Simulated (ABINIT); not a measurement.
# AlAs: single point with PBEsol

AlAs:

```xyz
2
Lattice="0.0000 2.8304 2.8304 2.8304 0.0000 2.8304 2.8304 2.8304 0.0000" Properties=species:S:1:pos:R:3 pbc="T T T"
As    4.2456    4.2456    4.2456
Al    0.0000    0.0000    0.0000
```

* Program: ABINIT 10.8.3 (patched build)
* Task: single point
* Functional: PBEsol
* Potentials or basis: PseudoDojo NC SR PBEsol v0.4.1 standard
* Cutoff: 1034 eV
* k mesh: 6 × 6 × 6
* Occupations: fermi-dirac, width 0.05 eV
* Spin: no spin polarisation

```
Pressure                                              : -0.3 GPa
Band gap on the k mesh                                : 1.32 eV, indirect (least direct gap 1.95 eV)
Valence electrons inside the program's atomic spheres : As 12.43; Al 0.89
```

Levels at points of the mesh, in eV from the valence-band top:
| k point | band 6 | band 7 | band 8 | band 9 | band 10 | band 11 | band 12 | band 13 |
| --- | --- | --- | --- | --- | --- | --- | --- | --- |
| (0.00, 0.00, 0.00) | -11.90 | 0.00 | 0.00 | 0.00 | 1.95 | 4.26 | 4.26 | 4.26 |
| (0.50, 0.00, 0.00) | -10.47 | -5.60 | -0.83 | -0.83 | 2.07 | 4.64 | 4.64 | 7.59 |
| (0.50, 0.50, 0.00) | -9.93 | -5.44 | -2.19 | -2.19 | 1.32 | 2.23 | 10.26 | 10.26 |

Run time: 39 s on 1 thread of Intel(R) Xeon(R) Processor @ 2.70GHz (shared host), peak memory 0.09 GiB.

A k mesh can miss the band edges. Expect the measured gap to be larger: semilocal functionals such as PBEsol lack the derivative discontinuity.
